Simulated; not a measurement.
**17O NMR of the central transition in Na5LuW4O16**

Cell: an entry of the Crystallography Open Database (COD), taken as it stands.

Space group I4_1/a:1 (No. 88); a = 11.3870, c = 11.2820 Å.

```csv
site,Wyckoff,site symmetry,x,y,z
Na1,16f,1,0.1190,0.2936,0.9710
Na9,4a,-4..,0.0000,0.5000,0.2500
Lu,4b,-4..,0.5000,0.0000,0.2500
W,16f,1,0.1831,0.5917,0.0083
O21,16f,1,0.3227,0.5809,0.9330
O29,16f,1,0.1811,0.7151,0.1008
O37,16f,1,0.5605,0.1126,0.4108
O45,16f,1,0.1476,0.4696,0.0983
```

One atom of each set is listed; the run and its k-mesh use a cell of 52 atoms with edges of 9.83, 9.83, 9.83 Å.

Computed with an electronic-structure code: DFT, PBE, plane waves and PAW, scalar-relativistic, 420 eV cutoff, Γ-centred 3×3×3 k-points, Fermi–Dirac smearing 0.02 eV.

17O has I = 5/2 and Q = -25.58 mb (Pyykkö 2018); at 16.4 T its Larmor frequency is ν₀ = 94.7 MHz. Only the quadrupole interaction is simulated: positions count from each site's isotropic chemical shift, and J coupling is left out, as are shift anisotropy and dipolar coupling, which fast spinning averages.

Q: Give C_Q, η, the quadrupolar product P_Q = |C_Q|(1 + η²/3)^½, the second-order isotropic shift and the breadth of the pattern (fast magic-angle spinning) for each O site.

A: 

```csv
site,first shell,C_Q (MHz),η,P_Q (MHz),δ_QIS (ppm),breadth (kHz)
O21,"1 W at 1.81 Å, 1 Lu at 2.34 Å, 1 Na at 2.35 Å; also 1 W at 2.92 Å",-1.44,0.49,1.49,-1.49,0.328
O29,1 W at 1.75 Å; also 2 Na at 2.31–2.42 Å,0.531,0.74,0.577,-0.223,0.0483
O37,"1 W at 1.79 Å, 1 Lu at 2.33 Å, 1 Na at 2.40 Å; also 1 W at 2.92 Å",-1.62,0.17,1.63,-1.78,0.378
O45,1 W at 1.77 Å; also 3 Na at 2.39–2.49 Å,-0.696,0.87,0.779,-0.406,0.0863
```

δ_QIS = −(ν_Q²/30ν₀²)[I(I+1) − 3/4](1 + η²/3) × 10⁶ ppm with ν_Q = 3|C_Q|/[2I(2I−1)]; it falls as 1/B₀² in ppm, and the breadth as 1/B₀ in kHz.

At O21 V_zz points along its shortest bond, to W (within 12°).

The calculated pressure of 5 GPa (PBE) comes partly from the unrelaxed atoms: it is 2.2 GPa once they are relaxed in the same cell. The largest force is 1.0 eV/Å, so the atoms aren't at the calculated equilibrium and relaxing them would move these values. Without spin–orbit coupling the gradients at and beside Lu and W can be off by some per cent, at some sites by more.

Hardware: 4 threads of Arm Neoverse V1 (aarch64; 8 cores open to the job, memory cap 8.0 GiB, no GPU), a shared host with a load of 1.0 a core. Wall time 71 s, CPU time 4.2 min, peak memory 4 GiB.
